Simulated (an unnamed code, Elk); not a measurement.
## Do two all-electron codes agree on Tl?

```yaml
crystal:
  lattice:
    - [3.45600, 0.00000, 0.00000]
    - [-1.72800, 2.99298, 0.00000]
    - [0.00000, 0.00000, 5.52500]
  atoms:
    - { symbol: Tl, position: [0.33333, 0.66667, 0.25000] }
    - { symbol: Tl, position: [0.66667, 0.33333, 0.75000] }
```

Atoms are numbered in the order listed.

The structure is an experimental refinement, used without relaxation.

No spin–orbit coupling, which matters for the heavy atoms here.

Levels of theory: DFT, PBE, all-electron LAPW, scalar-relativistic (unnamed code); DFT, PBE, all-electron APW+lo, Dirac cores, scalar-relativistic bands (Elk 11.2.3 with local patches).

For LAPW: a Γ-centred 11×11×6 k mesh, Fermi–Dirac smearing of 0.05 eV, basis error target 0.5 meV/atom, no spin polarisation. Elk uses a Γ-centred 11×11×6 k mesh, Fermi–Dirac smearing of 0.0544 eV, R·Kmax = 8 on the mean sphere radius, lmax = 10.

Levels are in eV from the Fermi level of each run, named by the unnamed code's filling and matched by band index.

| quantity | unnamed code | Elk | difference |
| --- | --- | --- | --- |
| third level below zero at H (0.333, 0.333, 0.500) | -4.041 | -4.044 | -0.003 |
| highest filled level at H (0.333, 0.333, 0.500) | -0.883 | -0.886 | -0.003 |
| lowest empty level at H (0.333, 0.333, 0.500) | 0.236 | 0.239 | +0.003 |
| third empty level at H (0.333, 0.333, 0.500) | 7.689 | 7.731 | +0.042 |
| third level below zero at L (0.500, 0.000, 0.500) | -4.685 | -4.686 | -0.001 |
| highest filled level at L (0.500, 0.000, 0.500) | -2.250 | -2.251 | -0.001 |
| lowest empty level at L (0.500, 0.000, 0.500) | 5.587 | 5.605 | +0.018 |
| third empty level at L (0.500, 0.000, 0.500) | 6.181 | 6.204 | +0.023 |
| third level below zero at M (0.500, 0.000, 0.000) | -5.748 | -5.749 | -0.001 |
| highest filled level at M (0.500, 0.000, 0.000) | -0.663 | -0.664 | -0.001 |
| lowest empty level at M (0.500, 0.000, 0.000) | 0.540 | 0.537 | -0.003 |
| third empty level at M (0.500, 0.000, 0.000) | 3.826 | 3.834 | +0.008 |

(1) How closely do the listed levels (all under 8 eV) agree, and where least?

Answers

(1) On average within 9 meV; the largest difference is 42 meV, for the third empty level at H (0.333, 0.333, 0.500). Mesh, smearing or basis can differ between the runs, so the differences give a measure of numerical error and don't rank the programs.

Wall times with 2 atoms in the input: unnamed code, 51 s, on one thread (processor not recorded). The unnamed code was a development build.
